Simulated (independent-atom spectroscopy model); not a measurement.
Line intensities are computed for a thin foil, without absorption or detector efficiency. Only a fixed set of main lines is modelled (Kα, Kβ; from Sc Lℓ, Lη, Lα, Lβ1-4,6,15, Lγ1-3; from Gd Mα and Mβ, which are rough), and Siegbahn partners within 80 eV are merged at their weighted mean. Lines under 0.5 % are left out. Conditions: 120 keV beam, spectrum up to 40 keV.

Problem. Which composition gives this spectrum?

```
energy (keV)  relative intensity
       0.525                97.9
       1.041               100.0
       3.188                 1.8
       3.437                0.60
       3.604                47.9
       3.844                20.9
       3.915                 8.0
       4.101                 6.0
       4.349                 2.7
       4.600                 1.6
      26.111                 3.3
      26.359                 6.1
      29.710                 1.7
```

In this model the signal per atom, relative to the largest, is 0.511 for the peak at 0.525, 0.696 for the peak at 1.041, 1.00 for the peak at 3.604.

A. Na₅SbO₅
B. NaSb₅O₈
C. NaSb₃O₈
D. Na₃SbO₄

Solution. D. Assignments: 0.525 O Kα1,2, 1.041 Na Kα1,2, 3.188 Sb Lℓ, 3.437 Sb Lη, 3.604 Sb Lα1,2, 3.844 Sb Lβ1, 3.915 Sb Lβ3,4, 4.101 Sb Lβ2,15, 4.349 Sb Lγ1, 4.600 Sb Lγ2,3, 26.111 Sb Kα2, 26.359 Sb Kα1, 29.710 Sb Kβ1,3. Intensity over signal per atom gives O 97.9/0.511 ≈ 190, Na 100.0/0.696 ≈ 140, Sb 47.9/1.00 ≈ 48, in the ratio 4 : 3 : 1.
